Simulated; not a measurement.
**NiS (P6_3/mmc): equation of state**

How stiff is NiS (P6_3/mmc)? Energies and pressures are computed at volumes on both sides of the relaxed cell and fitted.

Program: an electronic-structure code. Level of theory: DFT PBE, scalar-relativistic, plane waves, PAW. These are calculated values, not measurements.

## 1. The starting structure

It takes space group P6_3/mmc (No. 194, hexagonal). Conventional cell: a = 3.450 Å, b = 3.450 Å, c = 5.192 Å, α = 90.00°, β = 90.00°, γ = 120.00°. Around Ni (site symmetry -3m) lie 6 S at 2.38 Å and 2 Ni at 2.60 Å. S (site symmetry -6m2) has 6 Ni at 2.38 Å as nearest neighbours.

Coordinates:

```
Ni S
1.0
     3.44960    0.00000    0.00000
    -1.72480    2.98744    0.00000
     0.00000    0.00000    5.19158
Ni S
2 2
Cartesian
  0.0000 0.0000 0.0000
  0.0000 0.0000 2.5958
  0.0000 1.9916 1.2979
  1.7248 0.9958 3.8937
```

An earlier run at PBE left this cell at 13.375 Å³/atom and 0.00 GPa (12×12×8 mesh).

Volume factors to run: 0.980, 1.020, 0.960, 1.040.

## 2. Scaling the volume by 0.980

Input file input.yaml:

```yaml
crystal:
  lattice:
    - [3.4264474338, 0.0, 0.0]
    - [-1.7132237169, 2.9673905224, 0.0]
    - [0.0, 0.0, 5.1567409409]
  atoms:
    - { symbol: Ni, position: [0.0, 0.0, 0.0] }
    - { symbol: Ni, position: [0.0, 0.0, 0.5] }
    - { symbol: S, position: [0.3333333333, 0.6666666667, 0.25] }
    - { symbol: S, position: [0.6666666667, 0.3333333333, 0.75] }
basis:
  ecutwfc: 420
  ecutrho_ratio: 4
kpoints:
  mp_grid: { grid: [12, 12, 8] }
hamiltonian:
  xc: pbe
scf:
  occupations: { method: gaussian, width: 0.05 }
output:
  forces: true
  stress: true
  eigenvalues: true
relax:
  f_tol: 0.01
  max_steps: 40
  cell: { stress_tol: 0.1, fix: [volume] }
```

Run with:

```console
dft run input.yaml --threads 2 --pin off --max-ram 5120MiB --backend cpu --events-out ev --progress --plain --runs-dir out
```

The program printed, cut to the lines that bear on the results:

```text
Warning: RAYON_NUM_THREADS=2 ignored (pool sized by the plan → 2); use --threads N
[...]
Pseudopotentials: kind: paw
Pseudopotential: Ni, paw, valence charge 18, recommended cutoff 420 eV (normal), Ni.paw
Pseudopotential: S, paw, valence charge 6, recommended cutoff 420 eV (normal), S.paw
Functional definition: PBE
[...]
Crystal: 4 atoms, lattice volume = 52.432 Å³
Basis set: ecut = 420 eV, 1037 PW (Γ), exchange–correlation on 48×48×72 points (8 copies of the dense FFT grid, shifted against one another)
Bands: 29, of which v1, the nominal top of the filled ones, is band 24 counted from 1 (23 counted from 0)
Symmetry: 24 space group operations
Space group: P63/mmc (ITA 194), of the structure as read, at distance tolerance 3.7e-5 Å
k-points: 95 of 1152
[...]
SCF iter   1: F=—  HF=-13484.655025 eV  |F-HF|=—  |Δ(HF+E_count)|=         —  Δρ=5.89e-3  dr2=5.72e-3  ethr=1.77e-3  ⟨swp⟩=5.2  Hψ=11179  notcnv=0
[...]
relax step   1: F+E_penalty+E_count = -13484.65397510 eV  Δ(F+E_penalty+E_count) = +0.000e0 eV  max|allowed force component| = 3.238e-17 eV/Å  Δτ_max = 0.0000 Å  P = +2.898 GPa  Ω = 52.432 Å³  fix = [volume]  reactions: volume +2.898 GPa  (7 SCF iters, dr2 threshold 1.00e-7 eV, accepted)
[...]
relax step   2: F+E_penalty+E_count = -13484.65397511 eV  Δ(F+E_penalty+E_count) = -1.131e-8 eV  max|allowed force component| = 1.850e-17 eV/Å  Δτ_max = 0.0000 Å  P = +2.898 GPa  Ω = 52.432 Å³  fix = [volume]  reactions: volume +2.898 GPa  stress off target by 5.18e-2 GPa on what of the [...]
SCF converged after 8 iterations
Free energy (F): -13484.653975 eV
[...]
E sigma→0 (E₀):  -13484.652192 eV
Entropy (-TS):   -0.003566 eV (-0.891 meV/atom)
Fermi energy:    13.653438 eV
[...]
--- Forces (eV/Å), atoms counted from 1 ---
  atom   1  Ni    -0.00000000    -0.00000000    -0.00000000
  atom   2  Ni     0.00000000     0.00000000     0.00000000
  atom   3  S      0.00000000    -0.00000000     0.00000000
  atom   4  S     -0.00000000     0.00000000     0.00000000
[...]
--- Stress (GPa, compression-positive) ---
        2.923867       0.000000       0.000000
        0.000000       2.923867       0.000000
        0.000000       0.000000       2.846094
  P = ⅓ Tr σ = 2.8979 GPa (28.979 kbar)
--- Band table (eV; the first three rows and the last of 95) ---
[...]
--- Relaxed structure (1 steps of the walk, 1 accepted, 1 SCFs on fresh bases) ---
  F+E_penalty+E_count = -13484.65397511 eV   max|allowed force component| = 1.850e-17 eV/Å   (the final SCF, on the basis selected at the relaxed cell)
  cell:  # Å, volume = 52.4317 Å³
    - [3.4264474337983843, 0.0, 0.0]
    - [-1.7132237168991922, 2.9673905224013994, 0.0]
    - [0.0, 0.0, 5.1567409409]
  atoms:
    - { symbol: Ni, position: [0.0, 0.0, 0.0] }
    - { symbol: Ni, position: [0.0, 0.0, 0.5] }
    - { symbol: S, position: [0.33333333333333337, 0.6666666666666667, 0.25] }
    - { symbol: S, position: [0.6666666666666667, 0.33333333333333337, 0.75] }
```

Run time: 6.8 s. Hardware: 2 threads of Arm Neoverse V2, shared host; peak memory 0.41 GiB.

How the relaxation went:

```
step  energy from step 1 (meV/atom)  largest force component (eV/Å)  pressure (GPa)  volume (Å³/atom)
   1                            0.0                           0.000            2.90            13.108
   2                            0.0                           0.000            2.90            13.108
```

Step 1 is the start. Step 2 repeats the geometry before it on a plane-wave basis chosen anew for the final cell, which leaves the energy as it was. The run keeps the 24 symmetry operations that it found, so it can't reach a distortion that breaks them.

Read off: volume 13.108 Å³/atom, pressure 2.90 GPa, a metal on this mesh.

## 3. Scaling the volume by 1.020

input.yaml, as its differences from that of step 2:

```diff
@@ -2,5 +2,5 @@
   lattice:
-    - [3.4264474338, 0.0, 0.0]
-    - [-1.7132237169, 2.9673905224, 0.0]
-    - [0.0, 0.0, 5.1567409409]
+    - [3.4724455056, 0.0, 0.0]
+    - [-1.7362227528, 3.0072260211, 0.0]
+    - [0.0, 0.0, 5.2259672007]
   atoms:
```

Run with:

```console
dft run input.yaml --threads 2 --pin off --max-ram 5120MiB --backend cpu --events-out ev --progress --plain --runs-dir out
```

The program printed, cut to the lines that bear on the results:

```text
Warning: RAYON_NUM_THREADS=2 ignored (pool sized by the plan → 2); use --threads N
[...]
[... 4 set-up lines as earlier in the session ...]
[...]
Crystal: 4 atoms, lattice volume = 54.572 Å³
Basis set: ecut = 420 eV, 1091 PW (Γ), exchange–correlation on 48×48×72 points (8 copies of the dense FFT grid, shifted against one another)
Bands: 29, of which v1, the nominal top of the filled ones, is band 24 counted from 1 (23 counted from 0)
[... 1 set-up line as earlier in the session ...]
Space group: P63/mmc (ITA 194), of the structure as read, at distance tolerance 3.8e-5 Å
k-points: 95 of 1152
[...]
SCF iter   1: F=—  HF=-13484.655399 eV  |F-HF|=—  |Δ(HF+E_count)|=         —  Δρ=5.58e-3  dr2=6.42e-3  ethr=1.77e-3  ⟨swp⟩=5.2  Hψ=11155  notcnv=0
[...]
  atom   2  Ni     0.00000000     0.00000000     0.00000000
  atom   3  S      0.00000000     0.00000000     0.00000000
  atom   4  S      0.00000000    -0.00000000     0.00000000
[...]
--- Stress (GPa, compression-positive) ---
       -2.580277       0.000000       0.000000
        0.000000      -2.580277       0.000000
        0.000000       0.000000      -2.618026
  P = ⅓ Tr σ = -2.5929 GPa (-25.929 kbar)
--- Band table (eV; the first three rows and the last of 95) ---
[...]
--- Relaxed structure (1 steps of the walk, 1 accepted, 1 SCFs on fresh bases) ---
  F+E_penalty+E_count = -13484.65460041 eV   max|allowed force component| = 7.633e-17 eV/Å   (the final SCF, on the basis selected at the relaxed cell)
  cell:  # Å, volume = 54.5718 Å³
    - [3.4724455055961325, 0.0, 0.0]
    - [-1.7362227527980663, 3.0072260211033495, 0.0]
    - [0.0, 0.0, 5.2259672007]
  atoms:
    - { symbol: Ni, position: [0.0, 0.0, 0.0] }
    - { symbol: Ni, position: [0.0, 0.0, 0.5] }
    - { symbol: S, position: [0.3333333333333333, 0.6666666666666666, 0.25] }
    - { symbol: S, position: [0.6666666666666666, 0.3333333333333333, 0.75] }
```

Run time: 7.2 s. Hardware: 2 threads of Arm Neoverse V2, shared host; peak memory 0.41 GiB.

How the relaxation went:

```
step  energy from step 1 (meV/atom)  largest force component (eV/Å)  pressure (GPa)  volume (Å³/atom)
   1                            0.0                           0.000           -2.59            13.643
   2                            0.0                           0.000           -2.59            13.643
```

Step 1 is the start. Step 2 repeats the geometry before it on a plane-wave basis chosen anew for the final cell, which leaves the energy as it was.

Result: volume 13.643 Å³/atom, pressure -2.59 GPa, no gap.

## 4. At 0.960 of the relaxed volume

input.yaml, as its differences from that of step 3:

```diff
@@ -2,5 +2,5 @@
   lattice:
-    - [3.4724455056, 0.0, 0.0]
-    - [-1.7362227528, 3.0072260211, 0.0]
-    - [0.0, 0.0, 5.2259672007]
+    - [3.4029778792, 0.0, 0.0]
+    - [-1.7014889396, 2.9470652919, 0.0]
+    - [0.0, 0.0, 5.121419689]
   atoms:
```

Run with:

```console
dft run input.yaml --threads 2 --pin off --max-ram 5120MiB --backend cpu --events-out ev --progress --plain --runs-dir out
```

The program printed, cut to the lines that bear on the results:

```text
Warning: RAYON_NUM_THREADS=2 ignored (pool sized by the plan → 2); use --threads N
[...]
[... 4 set-up lines as earlier in the session ...]
[...]
Crystal: 4 atoms, lattice volume = 51.362 Å³
Basis set: ecut = 420 eV, 1001 PW (Γ), exchange–correlation on 48×48×72 points (8 copies of the dense FFT grid, shifted against one another)
Bands: 29, of which v1, the nominal top of the filled ones, is band 24 counted from 1 (23 counted from 0)
[... 2 set-up lines as earlier in the session ...]
k-points: 95 of 1152
[...]
SCF iter   1: F=—  HF=-13484.625198 eV  |F-HF|=—  |Δ(HF+E_count)|=         —  Δρ=6.11e-3  dr2=5.47e-3  ethr=1.77e-3  ⟨swp⟩=5.2  Hψ=11186  notcnv=0
[...]
  atom   2  Ni     0.00000000    -0.00000000     0.00000000
  atom   3  S     -0.00000000     0.00000000    -0.00000000
  atom   4  S      0.00000000    -0.00000000     0.00000000
[...]
--- Stress (GPa, compression-positive) ---
        6.187165      -0.000000      -0.000000
        0.000000       6.187165      -0.000000
       -0.000000      -0.000000       6.091981
  P = ⅓ Tr σ = 6.1554 GPa (61.554 kbar)
--- Band table (eV; the first three rows and the last of 95) ---
[...]
--- Relaxed structure (1 steps of the walk, 1 accepted, 1 SCFs on fresh bases) ---
  F+E_penalty+E_count = -13484.62395493 eV   max|allowed force component| = 1.191e-16 eV/Å   (the final SCF, on the basis selected at the relaxed cell)
  cell:  # Å, volume = 51.3617 Å³
    - [3.4029778791978678, 0.0, 0.0]
    - [-1.7014889395989339, 2.947065291901846, 0.0]
    - [0.0, 0.0, 5.121419689]
  atoms:
    - { symbol: Ni, position: [0.0, 0.0, 0.0] }
    - { symbol: Ni, position: [0.0, 0.0, 0.5] }
    - { symbol: S, position: [0.3333333333333333, 0.6666666666666666, 0.25] }
    - { symbol: S, position: [0.6666666666666665, 0.3333333333333333, 0.75] }
```

Wall time 6.5 s (2 threads of Arm Neoverse V2, shared host); peak memory 0.41 GiB.

How the relaxation went:

```
step  energy from step 1 (meV/atom)  largest force component (eV/Å)  pressure (GPa)  volume (Å³/atom)
   1                            0.0                           0.000            6.16            12.840
   2                            0.0                           0.000            6.16            12.840
```

Step 1 is the start. Step 2 repeats the geometry before it on a plane-wave basis chosen anew for the final cell, which leaves the energy as it was. The run keeps the 24 symmetry operations that it found, so it can't reach a distortion that breaks them.

Result: volume 12.840 Å³/atom, pressure 6.16 GPa, metallic.

## 5. Scaling the volume by 1.040

input.yaml, as its differences from that of step 4:

```diff
@@ -2,5 +2,5 @@
   lattice:
-    - [3.4029778792, 0.0, 0.0]
-    - [-1.7014889396, 2.9470652919, 0.0]
-    - [0.0, 0.0, 5.121419689]
+    - [3.4949944848, 0.0, 0.0]
+    - [-1.7474972424, 3.02675401, 0.0]
+    - [0.0, 0.0, 5.2599030035]
   atoms:
```

Run with:

```console
dft run input.yaml --threads 2 --pin off --max-ram 5120MiB --backend cpu --events-out ev --progress --plain --runs-dir out
```

The program printed, cut to the lines that bear on the results:

```text
Warning: RAYON_NUM_THREADS=2 ignored (pool sized by the plan → 2); use --threads N
[...]
[... 4 set-up lines as earlier in the session ...]
[...]
Crystal: 4 atoms, lattice volume = 55.642 Å³
Basis set: ecut = 420 eV, 1103 PW (Γ), exchange–correlation on 48×48×72 points (8 copies of the dense FFT grid, shifted against one another)
Bands: 29, of which v1, the nominal top of the filled ones, is band 24 counted from 1 (23 counted from 0)
[... 2 set-up lines as earlier in the session ...]
k-points: 95 of 1152
[...]
SCF iter   1: F=—  HF=-13484.630220 eV  |F-HF|=—  |Δ(HF+E_count)|=         —  Δρ=5.50e-3  dr2=6.94e-3  ethr=1.77e-3  ⟨swp⟩=5.2  Hψ=11149  notcnv=0
[...]
  atom   3  S     -0.00000000    -0.00000000     0.00000000
  atom   4  S      0.00000000     0.00000000     0.00000000
[...]
--- Stress (GPa, compression-positive) ---
       -4.893337       0.000000       0.000000
        0.000000      -4.893337       0.000000
        0.000000       0.000000      -4.908332
  P = ⅓ Tr σ = -4.8983 GPa (-48.983 kbar)
--- Band table (eV; the first three rows and the last of 95) ---
[...]
--- Relaxed structure (1 steps of the walk, 1 accepted, 1 SCFs on fresh bases) ---
  F+E_penalty+E_count = -13484.62943673 eV   max|allowed force component| = 2.313e-17 eV/Å   (the final SCF, on the basis selected at the relaxed cell)
  cell:  # Å, volume = 55.6418 Å³
    - [3.494994484844279, 0.0, 0.0]
    - [-1.7474972424221396, 3.026754009961653, 0.0]
    - [0.0, 0.0, 5.2599030035]
  atoms:
    - { symbol: Ni, position: [0.0, 0.0, 0.0] }
    - { symbol: Ni, position: [0.0, 0.0, 0.49999999999999994] }
    - { symbol: S, position: [0.3333333333333333, 0.6666666666666666, 0.24999999999999997] }
    - { symbol: S, position: [0.6666666666666666, 0.3333333333333333, 0.7499999999999999] }
```

Run time: 7.4 s. Hardware: 2 threads of Arm Neoverse V2, shared host; peak memory 0.42 GiB.

The steps of the relaxation:

```
step  energy from step 1 (meV/atom)  largest force component (eV/Å)  pressure (GPa)  volume (Å³/atom)
   1                            0.0                           0.000           -4.90            13.910
   2                            0.0                           0.000           -4.90            13.910
```

Step 1 is the start. Step 2 repeats the geometry before it on a plane-wave basis chosen anew for the final cell, which leaves the energy as it was.

This gives: volume 13.910 Å³/atom, pressure -4.90 GPa, a metal on this mesh.

## 6. Energy and pressure against volume

Energies have the smearing extrapolated to zero and count from the lowest point.

```
volume (Å³/atom)  energy (meV/atom)  pressure (GPa)  gap (eV)
          12.840               9.86            6.16     metal
          13.108               2.36            2.90     metal
          13.375               0.00            0.00     metal
          13.643               2.23           -2.59     metal
          13.910               8.54           -4.90     metal
```

volume (Å³/atom), energy (meV/atom) and a bar:
```
    12.84        9.9 ##############################
    13.11        2.4 #######
    13.38        0.0 
    13.64        2.2 #######
    13.91        8.5 ##########################
```

## 7. Outcome

```
          quantity           value
                V0  13.374 Å³/atom
                B0         137 GPa
               B0′             4.8
scatter of the fit  0.000 meV/atom
```

What this shows: A third-order Birch–Murnaghan fit puts the minimum at 13.37 Å³/atom with a bulk modulus of 137 GPa. One per cent of compression takes about 1.4 GPa. These are values at 0 K without zero-point motion. Spin polarisation wasn't allowed in this run.
